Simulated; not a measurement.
Input and command of a plane-wave DFT calculation:

```yaml
crystal:
  lattice:
    - [4.9020376906, -0.1259175365, 0.0323681163]
    - [-0.1259175365, 4.3186920742, 0.1142412005]
    - [0.0456040594, 0.1609566168, 6.1004816334]
  atoms:
    - { symbol: Al, position: [0.0004407615, 0.0076657046, -0.0181758287] }
    - { symbol: In, position: [0.4896448699, 0.4800548543, 0.5087430321] }
    - { symbol: Sb, position: [-0.0064465149, 0.508572737, 0.2422559826] }
    - { symbol: Sb, position: [0.5163608836, 0.0037067041, 0.767176814] }
basis:
  ecutwfc: 500
kpoints:
  mp_grid: { grid: [6, 6, 4] }
hamiltonian:
  xc: r2scan
scf:
  occupations: { method: gaussian, width: 0.05 }
output:
  forces: true
  stress: true
  eigenvalues: true
  write_density: true
  write_potential: true
  elf: true
  volumetric_format: npy
```

```bash
dft run input.yaml --threads 2 --pin off --max-ram 5120MiB --backend cpu --events-out ev --progress --plain --runs-dir out
```

Processor: Intel(R) Xeon(R) Platinum 8488C (Sapphire Rapids), 2 threads, on a host shared with other jobs.

Question: Estimate time, memory and problem size.

Answer: About 21 s on 2 threads of Intel(R) Xeon(R) Platinum 8488C (Sapphire Rapids) (shared host), peak memory 0.74 GiB. It solves 28 bands at 76 k points (the mesh reduced by symmetry) with about 3269 plane waves, in 6 SCF iterations.
